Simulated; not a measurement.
Gradients around a point defect in TiO2 with Bi replacing Ti

Defect: Bi replacing Ti, cell charge -1, 48 atoms; a supercell of TiO2 (anatase type, I4_1/amd) built from a COD entry, with the ions relaxed around the defect (PBE).

```cif
data_Ti15BiO32
_symmetry_space_group_name_H-M 'I-4m2'
_symmetry_Int_Tables_number 119
_cell_length_a 7.5684
_cell_length_b 7.5684
_cell_length_c 19.0292
_cell_angle_alpha 90.000
_cell_angle_beta 90.000
_cell_angle_gamma 90.000
loop_
_atom_site_label
_atom_site_type_symbol
_atom_site_symmetry_multiplicity
_atom_site_Wyckoff_symbol
_atom_site_fract_x
_atom_site_fract_y
_atom_site_fract_z
Bi Bi 2 a 0.0000 0.0000 0.0000
Ti2 Ti 8 h 0.2472 0.2528 0.7500
Ti4 Ti 4 f 0.5000 0.0000 0.9973
Ti7 Ti 2 b 0.0000 0.0000 0.5000
Ti9 Ti 8 i 0.0000 0.2531 0.1330
Ti10 Ti 8 i 0.2492 0.5000 0.8754
O17 O 4 e 0.0000 0.0000 0.1208
O18 O 16 j 0.2475 0.2536 0.8532
O20 O 4 f 0.5000 0.0000 0.1020
O22 O 4 f 0.0000 0.5000 0.1187
O23 O 4 e 0.0000 0.0000 0.6045
O25 O 8 i 0.0000 0.2489 0.2354
O26 O 8 i 0.2510 0.5000 0.9794
O28 O 8 i 0.5000 0.2470 0.2300
O29 O 8 i 0.7718 0.5000 0.4680
```

One atom of each set is listed; the run and its k-mesh use a cell of 48 atoms with edges of 10.92, 10.92, 10.92 Å.

The numbers come from a DFT calculation (PBE, plane waves and PAW, scalar-relativistic, 420 eV cutoff, Γ-centred 4×4×4 k-points, Fermi–Dirac smearing 0.01 eV, cell charge -1).

C_Q = eQV_zz/h, which is 24.18 MHz for Q = 1 b and V_zz = 10²¹ V/m²; η = (V_xx − V_yy)/V_zz.

Moments used: Q(209Bi) = -516.0 mb; Q(17O) = -25.58 mb; Q(47Ti) = 302.0 mb.

The last gradient column comes from a run on the pure host: its own cell of 6 atoms at the same lattice, PBE, 12×12×12 k-points, ions relaxed with PBE. Small differences can come from the two k-meshes. Its pressure is 5 GPa.

(1) List the sites by distance from the defect with their parameters.

Results:

(1) The run is not spin-polarised.

| site | atoms alike | distance (Å) | to the next image (Å) | V_zz (10²¹ V/m²) | η | C_Q (MHz) | V_zz (η) in the pure host |
| --- | --- | --- | --- | --- | --- | --- | --- |
| Bi | 1 | 0.00 | 7.57 | 7.63 | 0.00 | -95.2 | Ti 1.23 (0.00) |
| O29 | 4 | 2.14 | 5.55 | 2.70 | 0.13 | -1.67 | 1.85 (0.50) |
| O17 | 2 | 2.30 | 7.91 | -2.87 | 0.29 | 1.77 | 1.85 (0.50) |
| Ti9 | 4 | 3.17 | 6.19 | -3.02 | 0.43 | -22.1 | 1.23 (0.00) |
| Ti4 | 2 | 3.78 | 3.78 | -8.33 | 0.47 | -60.9 | 1.23 (0.00) |
| O18 | 8 | 3.87 | 6.57 | 1.97 | 0.80 | -1.22 | 1.85 (0.50) |
| O26 | 4 | 4.25 | 4.25 | 1.91 | 0.76 | -1.18 | 1.85 (0.50) |
| O20 | 2 | 4.25 | 4.25 | -2.22 | 0.73 | 1.37 | 1.85 (0.50) |
| O22 | 2 | 4.41 | 4.41 | -0.77 | 0.59 | 0.475 | 1.85 (0.50) |
| Ti10 | 4 | 4.85 | 4.85 | 1.90 | 0.94 | 13.9 | 1.23 (0.00) |
| O25 | 4 | 4.86 | 6.58 | 2.72 | 0.61 | -1.68 | 1.85 (0.50) |
| Ti7 | 1 | 5.35 | 5.35 | 1.89 | 0.00 | 13.8 | 1.23 (0.00) |
| Ti2 | 4 | 5.46 | 5.46 | 1.63 | 0.23 | 11.9 | 1.23 (0.00) |
| O23 | 2 | 5.71 | 5.71 | 2.00 | 0.61 | -1.24 | 1.85 (0.50) |

The nearest sites are listed, then the nearest (where missing) and the farthest of each element: 14 of 15 sites, with |V_zz| up to 1.33 on the others.

Against the pure host, among the host's own atoms, the gradient tensor moves most on Ti4 at 3.78 Å, by 7.72 along its most changed direction (V_zz from 1.23 to -8.33, now along another axis); on O23, the farthest listed (5.71 Å), it moves by 0.22. On O17, Ti9, Ti4, O20 and O22 the largest value lies along another axis than in the host, so the two V_zz can't be compared directly.

The impurity has 6 O at 2.14–2.30 Å.

The defect repeats with the cell of 48 atoms, so it feels its images. Ti4, O26, O20, O22, Ti10, Ti7 and Ti2 and others lie about as near to a second image as to the first, so V_zz and η there (zeros too) aren't those beside a lone defect. The relaxation keeps the site symmetry -4m2 of the start, so the impurity can't leave its site; a start off the site could end lower. A uniform background compensates the cell's charge. Spin–orbit coupling is left out, which by the program's warning shifts gradients at and beside heavy atoms such as Bi by some per cent, and by up to a factor of two. With a gap of 0.5 eV on this mesh, small gradients can still move by 0.1 × 10²¹ V/m² or more as the k-mesh gets denser. The cell keeps the host's lattice, and with the defect in it the PBE pressure is 11 GPa (in a charged cell this depends on the convention for the mean potential). Where η is near 1 the sign of V_zz means little.

The relaxation (9 steps) took 3.2 min of wall time (12 min of CPU time) and 3.9 GiB at its peak, on 4 threads of Intel Xeon 6975P-C (Granite Rapids) (x86_64; 32 cores open to the job, memory cap 8.0 GiB, no GPU), a shared host with a load of 0.3 a core.
